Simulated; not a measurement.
# TlCrTe2: magnetic states

The task here is to estimate one member of a computed series from the others.

Computed with an electronic-structure code (DFT PBE, scalar-relativistic, plane waves, PAW, unless a step's input says otherwise).

2 further runs of the same task are left out: 1 that didn't finish, 1 set aside as unsound or not needed.

## The starting structure

The structure is trigonal, space group P-3m1 (No. 164). Conventional cell: a = 4.110 Å, b = 4.110 Å, c = 7.949 Å, α = 90.00°, β = 90.00°, γ = 120.00°. Cr (site symmetry -3m) is surrounded by 6 Te at 2.78 Å. Around Tl (site symmetry -3m) lie 6 Te at 3.46 Å and 2 Cr at 3.97 Å. Te (site symmetry 3m) is surrounded by 3 Cr at 2.78 Å and 3 Tl at 3.46 Å.

As a file:

```
CELL_PARAMETERS angstrom
4.10983 0.00000 0.00000
-2.05492 3.55922 0.00000
0.00000 0.00000 7.94888
ATOMIC_POSITIONS crystal
Cr 0.00000 0.00000 0.50000
Tl 0.00000 0.00000 0.00000
Te 0.66667 0.33333 0.68330
Te 0.33333 0.66667 0.31670
```

Source of the structure: the Materials Project (structure only). It is taken as it stands there.

## The base run, which the others are set against

The input, input.yaml:

```yaml
crystal:
  lattice:
    - [4.1098329924, 0.0, 0.0]
    - [-2.0549164962, 3.5592197767, 0.0]
    - [0.0, 0.0, 7.94888338]
  atoms:
    - { symbol: Cr, position: [0.0, 0.0, 0.5], spin: 3.42 }
    - { symbol: Tl, position: [0.0, 0.0, 0.0] }
    - { symbol: Te, position: [0.66666667, 0.33333333, 0.68330262], spin: -0.12 }
    - { symbol: Te, position: [0.33333333, 0.66666667, 0.31669738], spin: -0.12 }
basis:
  ecutwfc: 420
kpoints:
  mp_grid: { grid: [12, 12, 6] }
hamiltonian:
  xc: pbe
scf:
  occupations: { method: gaussian, width: 0.1 }
output:
  forces: true
  stress: true
  eigenvalues: true
  populations: true
magnetization:
  spin_polarized: true
```

Its results, from an earlier run: -7195.7038 eV/atom at zero smearing, pressure -0.08 GPa, largest force 0.158 eV/Å, no gap on the mesh, site moments Cr +3.11, Te -0.11 (×2) μB, in 13 SCF cycles and 57 s.

The first run:

The input, input.yaml:

```yaml
crystal:
  lattice:
    - [4.1098329924, 0.0, 0.0]
    - [-2.0549164962, 3.5592197767, 0.0]
    - [0.0, 0.0, 7.94888338]
  atoms:
    - { symbol: Cr, position: [0.0, 0.0, 0.5] }
    - { symbol: Tl, position: [0.0, 0.0, 0.0] }
    - { symbol: Te, position: [0.6666666667, 0.3333333333, 0.68330262] }
    - { symbol: Te, position: [0.3333333333, 0.6666666667, 0.31669738] }
basis:
  ecutwfc: 420
kpoints:
  mp_grid: { grid: [12, 12, 6] }
hamiltonian:
  xc: pbe
scf:
  occupations: { method: gaussian, width: 0.1 }
  lower_state_search: "off"
output:
  forces: true
  stress: true
  eigenvalues: true
```

The run is started by

```console
$ dft run input.yaml --threads 1 --pin off --max-ram 2560MiB --backend cpu --events-out ev --progress --plain --runs-dir out
```

Steps of the session up to this table: Magnetic start: no spin polarisation; Start: ferromagnetic; Start: large parallel starting moments; Magnetic start: antiferromagnetic, doubled cell, propagation vector (0, 0, 1/2); Start: antiferromagnetic, doubled cell, propagation vector (0, 1/2, 0); Start: small parallel starting moments.

One of the session's tables, all rows but one given; the rest of the session is left out.

It belongs to the step «The magnetic starts in order of energy». 

```
                                                          start  energy above the lowest (meV/atom)
                                                  ferromagnetic                                0.00
                                large parallel starting moments                                0.00
                                small parallel starting moments                                0.00
antiferromagnetic, doubled cell, propagation vector (0, 0, 1/2)                                0.40
antiferromagnetic, doubled cell, propagation vector (0, 1/2, 0)                                   ?
                                                        no spin                                 368
```

Estimate the missing values for antiferromagnetic, doubled cell, propagation vector (0, 1/2, 0).

The run gave: energy above the lowest (meV/atom): 14.0. In the column «energy above the lowest (meV/atom)» it lies between antiferromagnetic, doubled cell, propagation vector (0, 0, 1/2) (0.40) and no spin (368).

Caveats from the session: Only these starts were tried, so a lower state is not ruled out.

Timing: 7 of the runs behind this (PBE single point; inputs of 4 to 8 atoms) took 11 s to 1.8 min of wall time each (median 36 s), on one thread of Intel Xeon Platinum 8581C (Emerald Rapids). The hosts were shared with other jobs. The program was a development build.
